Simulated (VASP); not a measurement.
# AcBr3 (P6_3/m) in VASP: notebook

One crystal, AcBr3, is run at these levels: revPBE+D3(BJ), LDA; tasks: electric field gradients, optical spectrum.

All numbers are computed with VASP 6.6.1; they aren't measurements. Logs are shortened: lines on timing, memory, paths and dates and some standing lists are left out, and cuts for length are marked.

## (1) The structure

It takes space group P6_3/m (No. 176, hexagonal). The conventional cell has a = 8.070 Å, b = 8.070 Å, c = 4.690 Å, α = 90.00°, β = 90.00°, γ = 120.00°. Ac (site symmetry -6) is surrounded by 9 Br at 3.20 to 3.22 Å. Br (site symmetry m) is surrounded by 3 Ac at 3.20 to 3.22 Å and 4 Br at 3.62 Å.

## (2) Electric field gradients, revPBE+D3(BJ)

The input, INCAR:

```
PREC = Accurate
ENCUT = 520
EDIFF = 1E-8
ISMEAR = 0
SIGMA = 0.05
LREAL = False
LASPH = True
NELM = 80
ALGO = Normal
ISIF = 2
LWAVE = False
LCHARG = False
GGA = RE
IVDW = 12
LEFG = True
```

The input, KPOINTS:

```
Automatic mesh
0
Monkhorst-Pack
  4 4 6
```

The input, POSCAR:

```
AcBr3
1.0
    8.0700000000      0.0000000000      0.0000000000
   -4.0350000000      6.9888250085      0.0000000000
    0.0000000000      0.0000000000      4.6900000000
Ac Br
2 6
Direct
    0.6666666667      0.3333333333      0.7500000000
    0.3333333333      0.6666666667      0.2500000000
    0.2919999999      0.9170000000      0.7500000000
    0.9170000000      0.6250000001      0.2500000000
    0.6250000001      0.7080000001      0.7500000000
    0.7080000001      0.0830000000      0.2500000000
    0.0830000000      0.3749999999      0.7500000000
    0.3749999999      0.2919999999      0.2500000000
```

Potentials or basis: VASP PAW PBE potentials, release 64 (Ac, Br).

Run with:

```sh
cat potpaw_PBE.64/Ac/POTCAR potpaw_PBE.64/Br/POTCAR > POTCAR
mpirun -np 1 vasp_std > vasp.out
```

OUTCAR:

```text
PREC = Accurate
   ENCUT = 520
   EDIFF = 1E-8
   ISMEAR = 0
   LREAL = False
   LASPH = True
   NELM = 80
   ISIF = 2
   GGA = RE
   IVDW = 12
 IVDW          = 12

 ion  position               nearest neighbor table
   1  0.667  0.333  0.750-   7 3.20   3 3.20   5 3.20   6 3.22   6 3.22   4 3.22   4 3.22   8 3.22
                             8 3.22
   2  0.333  0.667  0.250-   4 3.20   6 3.20   8 3.20   3 3.22   3 3.22   7 3.22   7 3.22   5 3.22
                             5 3.22
   3  0.292  0.917  0.750-   1 3.20   2 3.22   2 3.22
   4  0.917  0.625  0.250-   2 3.20   1 3.22   1 3.22
   5  0.625  0.708  0.750-   1 3.20   2 3.22   2 3.22
   6  0.708  0.083  0.250-   2 3.20   1 3.22   1 3.22
   7  0.083  0.375  0.750-   1 3.20   2 3.22   2 3.22
   8  0.375  0.292  0.250-   2 3.20   1 3.22   1 3.22

  LATTYP: Found a hexagonal cell.
 ALAT       =     8.0700000000
 C/A-ratio  =     0.5811648079

  Lattice vectors:

 A1 = (   8.0700000000,   0.0000000000,   0.0000000000)
 A2 = (  -4.0350000000,   6.9888250085,   0.0000000000)
 A3 = (   0.0000000000,   0.0000000000,   4.6900000000)

Analysis of symmetry for initial positions (statically):
=====================================================================
 Subroutine PRICEL returns:
 Original cell was already a primitive cell.

 Routine SETGRP: Setting up the symmetry group for a
 hexagonal supercell.

 Subroutine GETGRP returns: Found 12 space group operations
 (whereof  6 operations were pure point group operations)
 out of a pool of 24 trial point group operations.

The static configuration has the point symmetry S_6 .
 The point group associated with its full space group is C_6h.

Analysis of symmetry for dynamics (positions and initial velocities):
=====================================================================
 Subroutine PRICEL returns:
 Original cell was already a primitive cell.

 Routine SETGRP: Setting up the symmetry group for a
 hexagonal supercell.

 Subroutine GETGRP returns: Found 12 space group operations
 (whereof  6 operations were pure point group operations)
 out of a pool of 24 trial point group operations.

The dynamic configuration has the point symmetry S_6 .
 The point group associated with its full space group is C_6h.

 Subroutine INISYM returns: Found 12 space group operations
[... 1151 lines left out ...]

 E8    (eV) :    -3.0440

  FORCE on cell =-STRESS in cart. coord.  units (eV):
  Direction    XX          YY          ZZ          XY          YZ          ZX
  --------------------------------------------------------------------------------------
  -------------------------------------------------------------------------------------
  Total      -1.46929    -1.46929    -1.04433     0.00000     0.00000     0.00000
  in kB      -8.89954    -8.89954    -6.32551     0.00000     0.00000     0.00000
  external pressure =       -8.04 kB  Pullay stress =        0.00 kB

 VOLUME and BASIS-vectors are now :
 -----------------------------------------------------------------------------
  energy-cutoff  :      520.00
  volume of cell :      264.52
      direct lattice vectors                 reciprocal lattice vectors
     8.070000000  0.000000000  0.000000000     0.123915737  0.071542784  0.000000000
    -4.035000000  6.988825009  0.000000000     0.000000000  0.143085569  0.000000000
     0.000000000  0.000000000  4.690000000     0.000000000  0.000000000  0.213219616

 POSITION                                       TOTAL-FORCE (eV/Angst)
 -----------------------------------------------------------------------------------
      4.03500      2.32961      3.51750        -0.000000      0.000000      0.000000
     -0.00000      4.65922      1.17250        -0.000000      0.000000     -0.000000
     -1.34366      6.40875      3.51750         0.146946     -0.086276      0.000000
      4.87831      4.36802      1.17250        -0.001244     -0.170397     -0.000000
      2.18697      4.94809      3.51750        -0.148190     -0.084121      0.000000
      5.37866      0.58007      1.17250        -0.146946      0.086276      0.000000
     -0.84331      2.62081      3.51750         0.001244      0.170397      0.000000
      1.84803      2.04074      1.17250         0.148190      0.084121     -0.000000
 -----------------------------------------------------------------------------------
    total drift:                               -0.000001      0.000000     -0.000000

  FREE ENERGIE OF THE ION-ELECTRON SYSTEM (eV)
  ---------------------------------------------------
  free  energy   TOTEN  =       -36.8001625035 eV

  energy  without entropy=      -36.8001625035  energy(sigma->0) =      -36.80016250

 Electric field gradients (V/A^2)
---------------------------------------------------------------------
 ion       V_xx      V_yy      V_zz      V_xy      V_xz      V_yz
---------------------------------------------------------------------
   1      16.846    16.846   -33.692    -0.000     0.000    -0.000
   2      16.846    16.846   -33.692    -0.000    -0.000     0.000
   3     -69.383    59.769     9.614   -16.483    -0.000     0.000
   4      13.206   -22.821     9.614    64.166     0.000    -0.000
   5      41.756   -51.370     9.614   -47.683     0.000    -0.000
   6     -69.383    59.769     9.614   -16.483     0.000    -0.000
   7      13.206   -22.821     9.614    64.166    -0.000     0.000
   8      41.756   -51.370     9.614   -47.683    -0.000     0.000
---------------------------------------------------------------------

 Electric field gradients after diagonalization (V/A^2)
 (convention: |V_zz| > |V_xx| > |V_yy|)
----------------------------------------------------------------------
 ion       V_xx      V_yy      V_zz     asymmetry (V_yy - V_xx)/ V_zz
----------------------------------------------------------------------
   1      16.847    16.846   -33.692       0.000
   2      16.847    16.846   -33.692       0.000
   3      61.839     9.614   -71.454       0.731
   4      61.839     9.614   -71.453       0.731
   5      61.840     9.614   -71.454       0.731
   6      61.839     9.614   -71.454       0.731
   7      61.839     9.614   -71.453       0.731
   8      61.840     9.614   -71.454       0.731
----------------------------------------------------------------------

           NMR quadrupolar parameters

 Cq : quadrupolar parameter    Cq=e*Q*V_zz/h
 eta: asymmetry parameters     (V_yy - V_xx)/ V_zz
 Q  : nuclear electric quadrupole moment in mb (millibarn)
----------------------------------------------------------------------
 ion       Cq(MHz)       eta       Q (mb)
----------------------------------------------------------------------
   1      -0.081       0.000       1.000
   2      -0.081       0.000       1.000
   3      -0.173       0.731       1.000
   4      -0.173       0.731       1.000
   5      -0.173       0.731       1.000
   6      -0.173       0.731       1.000
   7      -0.173       0.731       1.000
   8      -0.173       0.731       1.000
----------------------------------------------------------------------
```

OSZICAR:

```text
N       E                     dE             d eps       ncg     rms          rms(c)
DAV:   1     0.750919893332E+03    0.75092E+03   -0.24984E+04  1824   0.147E+03
DAV:   2     0.986211644319E+02   -0.65230E+03   -0.64319E+03  2440   0.372E+02
DAV:   3    -0.258739485055E+02   -0.12450E+03   -0.12169E+03  2844   0.148E+02
DAV:   4    -0.324371579149E+02   -0.65632E+01   -0.65282E+01  2520   0.403E+01
[... 10 lines left out ...]
DAV:  15    -0.325160060499E+02   -0.13030E-05   -0.65603E-06  2680   0.148E-02    0.225E-03
DAV:  16    -0.325160061027E+02   -0.52773E-07   -0.14421E-06  2792   0.566E-03    0.193E-03
DAV:  17    -0.325160060398E+02    0.62853E-07   -0.12904E-07  2784   0.192E-03    0.118E-03
DAV:  18    -0.325160059454E+02    0.94421E-07   -0.24897E-08  1600   0.106E-03    0.719E-04
DAV:  19    -0.325160059388E+02    0.66125E-08   -0.55923E-08  1896   0.934E-04
   1 F= -.36800163E+02 E0= -.36800163E+02  d E =-.148865E-17
```

stdout:

```text
POSCAR found type information on POSCAR AcBr
 POSCAR found :  2 types and       8 ions
 scaLAPACK will be used
 -----------------------------------------------------------------------------
|                                                                             |
|                                                                             |
|     You enforced a specific xc type in the INCAR file but a different       |
|     I HOPE YOU KNOW WHAT YOU ARE DOING!                                     |
|                                                                             |
 -----------------------------------------------------------------------------

 LDA part: xc-table for (Slater+PW92), standard interpolation
 POSCAR, INCAR and KPOINTS ok, starting setup
 FFT: planning ... GRIDC
 FFT: planning ... GRID_SOFT
 FFT: planning ... GRID
 WAVECAR not read
 entering main loop
ion   1

ion   2

ion   3

ion   4

ion   5

ion   6

ion   7

ion   8
```

Run time: 5 min. Hardware: 1 thread of Intel Xeon 6975P-C (Granite Rapids), shared host; peak memory 0.44 GiB.

What came out:

| Quantity | Value |
| --- | --- |
| Free energy | -36.8002 eV |
| Pressure | -0.8 GPa |
| Largest force | 0.170 eV/Å |
| Dispersion energy per atom | -0.536 eV |

Forces on the atoms (eV/Å):
```
Ac   0.000  0.000  0.000
Ac   0.000  0.000  0.000
Br   0.147 -0.086  0.000
Br  -0.001 -0.170  0.000
Br  -0.148 -0.084  0.000
Br  -0.147  0.086  0.000
Br   0.001  0.170  0.000
Br   0.148  0.084  0.000
```

Stress tensor (GPa, compression positive):
```
-0.89  0.00  0.00
 0.00 -0.89  0.00
 0.00  0.00 -0.63
```

Electric field gradients, principal values (V/Å²):
| atom | Vxx | Vyy | Vzz |
| --- | --- | --- | --- |
| 1 Ac | 16.846 | 16.847 | -33.692 |
| 2 Ac | 16.846 | 16.847 | -33.692 |
| 3 Br | 9.614 | 61.839 | -71.454 |
| 4 Br | 9.614 | 61.839 | -71.453 |
| 5 Br | 9.614 | 61.840 | -71.454 |
| 6 Br | 9.614 | 61.839 | -71.454 |
| 7 Br | 9.614 | 61.839 | -71.453 |
| 8 Br | 9.614 | 61.840 | -71.454 |

Caveat: the PAW data sets were made with another functional, which shifts forces and pressure a little; spin-orbit coupling is left out, which moves the levels of the heavy elements.

## (3) Optical spectrum, LDA

The input, INCAR:

```
SYSTEM = AcBr3
ALGO = Normal
CSHIFT = 0.05
EDIFF = 1E-6
ENCUT = 520
ISIF = 2
ISMEAR = -1
LASPH = .TRUE.
LCHARG = .FALSE.
LOPTICS = .TRUE.
LREAL = .FALSE.
LWAVE = .FALSE.
NBANDS = 56
NEDOS = 1000
NELM = 80
PREC = Accurate
SIGMA = 0.02
```

The input, AcBr3.cif:

```cif
data_AcBr3
_cell_length_a 8.07000000
_cell_length_b 8.07000000
_cell_length_c 4.69000000
_cell_angle_alpha 90.00000000
_cell_angle_beta 90.00000000
_cell_angle_gamma 120.00000000
_space_group_name_H-M_alt 'P6_3/m'
_space_group_name_Hall '-P 6c'
_space_group_IT_number 176
loop_
_space_group_symop_operation_xyz
'x,y,z'
'-x,-y,-z'
'x-y,x,z+1/2'
'-x+y,-x,-z+1/2'
'-y,x-y,z'
'y,-x+y,-z'
'-x,-y,z+1/2'
'x,y,-z+1/2'
'-x+y,-x,z'
'x-y,x,-z'
'y,-x+y,z+1/2'
'-y,x-y,-z+1/2'
loop_
_atom_site_label
_atom_site_type_symbol
_atom_site_symmetry_multiplicity
_atom_site_Wyckoff_symbol
_atom_site_fract_x
_atom_site_fract_y
_atom_site_fract_z
_atom_site_occupancy
Ac1 Ac 2 c 0.6666666667 0.3333333333 0.7500000000 1
Br1 Br 6 h 0.2920000000 0.9170000001 0.7500000000 1
```

The input, KPOINTS:

```
k-points
0
G
  4 4 6
  0 0 0
```

The input, POSCAR:

```
Ac Br
 1.0000000000000000
     8.0700000000000003    0.0000000000000000    0.0000000000000000
    -4.0349999999999984    6.9888250085404202    0.0000000000000000
     0.0000000000000000    0.0000000000000000    4.6900000000000004
 Ac  Br 
   2   6
Cartesian
  4.0350000004035005  2.3296083359471793  3.5175000000000001
 -0.0000000004034983  4.6592166725932405  1.1725000000000001
 -1.3436550004034986  6.4087525335304480  3.5175000000000001
  5.3786550004035005  0.5800724750099721  1.1725000000000001
  1.8480299991930005  2.0407369024938027  1.1725000000000001
  2.1869700008070012  4.9480881060466171  3.5175000000000001
 -0.8433150004034997  2.6208093775037749  3.5175000000000001
  4.8783150004035019  4.3680156310366449  1.1725000000000001
```

Potentials or basis: VASP PAW LDA potentials, release 64 (Ac, Br).

Run with:

```sh
ase convert -i cif -o vasp AcBr3.cif POSCAR
cat potpaw_LDA.64/Ac/POTCAR potpaw_LDA.64/Br/POTCAR > POTCAR
mpirun -np 1 vasp_std > vasp.out
```

OUTCAR:

```text
SYSTEM = AcBr3
   EDIFF = 1E-6
   ENCUT = 520
   ISIF = 2
   ISMEAR = -1
   LASPH = .TRUE.
   LREAL = .FALSE.
   NELM = 80
   PREC = Accurate

 ion  position               nearest neighbor table
   1  0.667  0.333  0.750-   7 3.20   3 3.20   6 3.20   4 3.22   4 3.22   8 3.22   8 3.22   5 3.22
                             5 3.22
   2  0.333  0.667  0.250-   8 3.20   4 3.20   5 3.20   3 3.22   3 3.22   7 3.22   7 3.22   6 3.22
                             6 3.22
   3  0.292  0.917  0.750-   1 3.20   2 3.22   2 3.22
   4  0.708  0.083  0.250-   2 3.20   1 3.22   1 3.22
   5  0.375  0.292  0.250-   2 3.20   1 3.22   1 3.22
   6  0.625  0.708  0.750-   1 3.20   2 3.22   2 3.22
   7  0.083  0.375  0.750-   1 3.20   2 3.22   2 3.22
   8  0.917  0.625  0.250-   2 3.20   1 3.22   1 3.22

  LATTYP: Found a hexagonal cell.
[... 1000 lines left out ...]
     1.96755     0.01679     0.01679     0.01810    -0.00023    -0.00000    -0.00000
     2.45944     0.02438     0.02438     0.02618    -0.00019    -0.00000    -0.00000
[... 92 lines left out ...]
    48.20494     0.00017     0.00017     0.00018     0.00000     0.00000    -0.00000
    48.69683     0.00016     0.00016     0.00017     0.00000     0.00000    -0.00000

  frequency dependent      REAL DIELECTRIC FUNCTION (independent particle, no local field effects) density-density
     E(ev)        X           Y           Z          XY          YZ          ZX
  --------------------------------------------------------------------------------------------------------------
     0.00000     3.73839     3.73839     3.98781    -0.00922    -0.00000    -0.00000
     0.49189     3.75484     3.75484     4.00561    -0.00009    -0.00000    -0.00000
     0.98377     3.80557     3.80557     4.06047    -0.00002    -0.00000    -0.00000
     1.47566     3.89505     3.89505     4.15716    -0.00001    -0.00000    -0.00000
     1.96755     4.03201     4.03201     4.30493    -0.00001    -0.00000    -0.00000
     2.45944     4.23214     4.23214     4.52025    -0.00000    -0.00000    -0.00000
[... 92 lines left out ...]
    48.20494     0.92484     0.92484     0.91931     0.00000     0.00000     0.00000
    48.69683     0.92647     0.92647     0.92105     0.00000     0.00000     0.00000

  frequency dependent IMAGINARY DIELECTRIC FUNCTION (independent particle, no local field effects) current-current
     E(ev)      X         Y         Z        XY        YZ        ZX
  --------------------------------------------------------------------------------------------------------------
     0.00000     5.56850     5.56850     6.07567    -0.00937    -0.00000    -0.00000
     0.49189     0.56350     0.56350     0.61476    -0.00094    -0.00000    -0.00000
     0.98377     0.29225     0.29225     0.31873    -0.00047    -0.00000    -0.00000
     1.47566     0.20754     0.20754     0.22621    -0.00031    -0.00000    -0.00000
     1.96755     0.17092     0.17092     0.18610    -0.00023    -0.00000    -0.00000
     2.45944     0.15583     0.15583     0.16935    -0.00019    -0.00000    -0.00000
[... 92 lines left out ...]
    48.20494     0.00001     0.00001     0.00001     0.00000    -0.00000    -0.00000
    48.69683     0.00001     0.00001     0.00001     0.00000    -0.00000    -0.00000

  frequency dependent      REAL DIELECTRIC FUNCTION (independent particle, no local field effects) current-current
     E(ev)        X           Y           Z          XY          YZ          ZX
  --------------------------------------------------------------------------------------------------------------
     0.00000     3.73823     3.73823     3.98764     0.00000    -0.00000     0.00000
     0.49189     3.75451     3.75451     4.00525     0.00000    -0.00000     0.00000
     0.98377     3.80523     3.80523     4.06010     0.00000    -0.00000     0.00000
     1.47566     3.89468     3.89468     4.15676     0.00000    -0.00000     0.00000
     1.96755     4.03161     4.03161     4.30449     0.00000    -0.00000     0.00000
     2.45944     4.23167     4.23167     4.51976    -0.00000    -0.00000     0.00000
[... 92 lines left out ...]
    48.20494     0.92484     0.92484     0.91931    -0.00000     0.00000    -0.00000
    48.69683     0.92647     0.92647     0.92106    -0.00000     0.00000    -0.00000
```

OSZICAR:

```text
N       E                     dE             d eps       ncg     rms          rms(c)
DAV:   1     0.561756885412E+03    0.56176E+03   -0.24071E+04  1792   0.989E+02
DAV:   2     0.310699223282E+02   -0.53069E+03   -0.50288E+03  2088   0.227E+02
DAV:   3    -0.369286135605E+02   -0.67999E+02   -0.67132E+02  2744   0.874E+01
DAV:   4    -0.393095570790E+02   -0.23809E+01   -0.23666E+01  2848   0.177E+01
DAV:   5    -0.394265303045E+02   -0.11697E+00   -0.11688E+00  2920   0.264E+00    0.187E+01
DAV:   6    -0.389316081997E+02    0.49492E+00   -0.71074E-01  2432   0.287E+00    0.122E+01
DAV:   7    -0.389030961769E+02    0.28512E-01   -0.84185E-01  2784   0.297E+00    0.123E+00
DAV:   8    -0.388767870633E+02    0.26309E-01   -0.21162E-01  2312   0.185E+00    0.404E-01
DAV:   9    -0.388780797132E+02   -0.12926E-02   -0.21583E-02  2520   0.536E-01    0.224E-01
DAV:  10    -0.388780513625E+02    0.28351E-04   -0.16777E-03  2704   0.140E-01    0.115E-01
DAV:  11    -0.388780215000E+02    0.29863E-04   -0.33418E-04  2968   0.757E-02    0.242E-02
DAV:  12    -0.388780196049E+02    0.18951E-05   -0.41845E-05  2464   0.251E-02    0.178E-02
DAV:  13    -0.388780184819E+02    0.11230E-05   -0.15163E-05  2688   0.124E-02    0.726E-03
DAV:  14    -0.388780186400E+02   -0.15812E-06   -0.18591E-06  2064   0.528E-03
   1 F= -.38878019E+02 E0= -.38878019E+02  d E =-.427574E-10
 imaginary and real dielectric function
```

It took 4.1 min on 1 thread of Intel Xeon 6975P-C (Granite Rapids), shared host; peak memory 0.58 GiB.

Results:

| Quantity | Value |
| --- | --- |
| Free energy | -38.8780 eV |
| Pressure | -2.9 GPa |
| Largest force | 0.379 eV/Å |
| Band gap on the k mesh | 3.78 eV, direct |

Forces in eV/Å, atoms in the order of the input:
```
Ac   0.000  0.000  0.000
Ac   0.000  0.000  0.000
Br   0.362 -0.112  0.000
Br  -0.362  0.112  0.000
Br   0.278  0.258  0.000
Br  -0.278 -0.258  0.000
Br  -0.084  0.370  0.000
Br   0.084 -0.370  0.000
```

Dielectric function (mean over the directions given):
```tsv
energy (eV)	real part	imaginary part
0.30	3.83	0.00
0.79	3.87	0.01
1.28	3.94	0.01
1.77	4.06	0.01
2.26	4.24	0.02
2.75	4.49	0.03
3.25	4.87	0.05
3.74	5.48	0.08
4.33	7.05	0.35
4.82	8.76	1.96
5.31	9.22	6.92
5.80	5.64	9.12
6.30	2.50	10.06
6.79	-0.61	9.02
7.28	-3.52	7.80
7.77	-3.84	4.42
8.36	-3.30	2.34
8.85	-2.55	1.35
9.35	-1.97	0.71
9.84	-1.42	0.30
10.33	-0.90	0.07
10.82	-0.49	0.03
11.31	-0.21	0.02
11.81	-0.01	0.02
12.40	0.19	0.01
12.89	0.33	0.01
13.38	0.45	0.01
13.87	0.56	0.01
14.36	0.67	0.01
14.86	0.78	0.01
15.35	0.90	0.01
15.84	1.07	0.02
16.43	1.37	0.14
16.92	1.49	0.54
17.41	1.31	0.90
17.90	1.13	1.09
18.40	0.86	1.20
18.89	0.73	1.42
19.38	0.31	1.49
19.97	-0.42	0.87
```

Caveat: spectra need much finer meshes, so this one isn't converged; independent-particle spectra lack excitons; spin-orbit coupling is left out, which moves the levels of the heavy elements. A k mesh can miss the band edges.
